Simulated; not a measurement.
**Sr3MgTa2O9: ¹⁸¹Ta nuclear quadrupole resonance**

Cell: a computed structure from the Materials Project (it need not be an observed phase).

```
Sr Mg Ta O
1.0
     5.72026    0.00000    0.00000
    -2.86013    4.95389    0.00000
     0.00000    0.00000    7.03266
Sr Mg Ta O
3 1 2 9
Direct
  0.00000 0.00000 0.00000
  0.66667 0.33333 0.32628
  0.33333 0.66667 0.67372
  0.00000 0.00000 0.50000
  0.66667 0.33333 0.81894
  0.33333 0.66667 0.18106
  0.50000 0.00000 0.00000
  0.50000 0.50000 0.00000
  0.00000 0.50000 0.00000
  0.83150 0.66299 0.67295
  0.83150 0.16850 0.67295
  0.33701 0.16850 0.67295
  0.16850 0.33701 0.32705
  0.16850 0.83150 0.32705
  0.66299 0.83150 0.32705
```

Sites (sets of like atoms) are named by element and the number of their first atom in this list.

Level of theory: DFT, PBE, plane waves and PAW, scalar-relativistic, 420 eV cutoff, Γ-centred 5×5×4 k-points, Fermi–Dirac smearing 0.02 eV.

¹⁸¹Ta: I = 7/2, Q = 3170 mb (year-2017 value). Static lattice, zero field.

**Question.** At which frequencies do the ¹⁸¹Ta NQR lines lie?

**Answer.** For I = 7/2 and η = 0 the lines are |C_Q|/14 times 1, 2 and 3; η shifts the lowest up most.

| site | atoms | V_zz (10²¹ V/m²) | C_Q (MHz) | η | line frequencies (MHz) |
| --- | --- | --- | --- | --- | --- |
| Ta | 5, 6 | 4.63 | 355 | 0.00 | 25.4, 50.7, 76.1 |

An axis of threefold or higher order runs through Ta, so V_zz lies along it and η is zero.

The largest force is 0.3 eV/Å, so the atoms aren't at the calculated equilibrium and relaxing them would move these values. Without spin–orbit coupling the gradients at and beside Ta can be off by some per cent, at some sites by more. With these PAW files V_zz is typically within 2 to 3 % of all-electron values, but misses above 10 % occur on Ta.

Timing: the run behind this (15 atoms in its input) needed 18 s (wall time) on one thread of Intel Xeon Platinum 8488C (Sapphire Rapids). The command was `dft run input.yaml --threads 1 --pin off --max-ram 2560MiB --backend cpu --events-out ev --progress --plain --runs-dir out`. The host was shared, so the time is rough. The program was a development build.
